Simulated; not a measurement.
# 512-atom supercell of diamond Si

What do PBEsol and r²SCAN give for the perfect crystal in this cell, and at what cost?

Program: an electronic-structure code, PAW, plane waves. These are calculated values, not measurements.

1 further run of the same task is left out (it didn't finish).

## (1) Starting point

512 atoms (512 Si); a = 21.731 Å, b = 21.731 Å, c = 21.731 Å, α = 90.00°, β = 90.00°, γ = 90.00°.

Plan of the steps: (2) PBEsol single point at the Γ point alone, on 1 × NVIDIA GB300 Max-Q with 8 threads of Arm Neoverse-V2; (3) r²SCAN single point at the Γ point alone, on 1 × NVIDIA GB300 Max-Q with 8 threads of Arm Neoverse-V2.

## (2) Single point with PBEsol

File in.yaml:

```yaml
crystal:
  lattice:
    - [21.731158, 0.000000, 0.000000]
    - [0.000000, 21.731158, 0.000000]
    - [0.000000, 0.000000, 21.731158]
  atoms:
    - { symbol: Si, position: [0.000000, 0.000000, 0.000000] }
    - { symbol: Si, position: [0.000000, 0.000000, 0.250000] }
    - { symbol: Si, position: [0.000000, 0.000000, 0.500000] }
    - { symbol: Si, position: [0.000000, 0.000000, 0.750000] }
    # ... 508 atom lines left out here ...
kpoints:
  mp_grid: { grid: [1, 1, 1] }
hamiltonian:
  xc: pbesol
scf:
  occupations: { method: fermi_dirac, width: 0.01 }
output:
  forces: true
  eigenvalues: true
  stress: true
  populations: true
  eigenstates: { kpoints: [[0, 0, 0]], e_range: [-6.0, 6.0], localisation: true }
```

On the command line:

```console
dft run in.yaml --threads 8 --pin off --max-ram 76000MiB --runs-dir r --events-out ev --progress --plain --backend cuda --devices 0,
```

## (3) Single point with r²SCAN

Changes to in.yaml since step 2:

```diff
@@ -14,3 +14,3 @@
 hamiltonian:
-  xc: pbesol
+  xc: r2scan
 scf:
@@ -20,3 +20,2 @@
   eigenvalues: true
-  stress: true
   populations: true
```

**Question.** What will these runs give? Wanted: for each run, top filled to lowest empty; energy; pressure.

The runs gave:

```
 level           time  top filled to lowest empty (eV)  energy (eV/atom)  pressure (GPa)
PBEsol  1.8 min (GPU)                             0.51         -621.4897            0.07
r²SCAN  3.3 min (GPU)                             0.80         -639.0642               -
```

**What this shows.** Measured gap of Si512: 1.12 eV (indirect; 300 K; “Enhanced near-infrared absorber: two-step fabricated structured black silicon and its device application”, 2018, pmc:6179974). PBEsol gives 0.51 eV (-54.6 %). 3 values of this kind are on record (1.1 to 1.1692 eV); this one was drawn at random among those near their median. Other levels miss it by -29 % (r²SCAN). The calculated gaps hold no lattice vibrations or excitons. With one k point the spacing samples only the states that fold onto it, so it can exceed the gap over the zone.

**Sources of the measured values.**

From “Enhanced near-infrared absorber: two-step fabricated structured black silicon and its device application”, 2018, pmc:6179974, for a bulk crystal of Si512 at 300 K: band gap 1.12 eV (indirect).
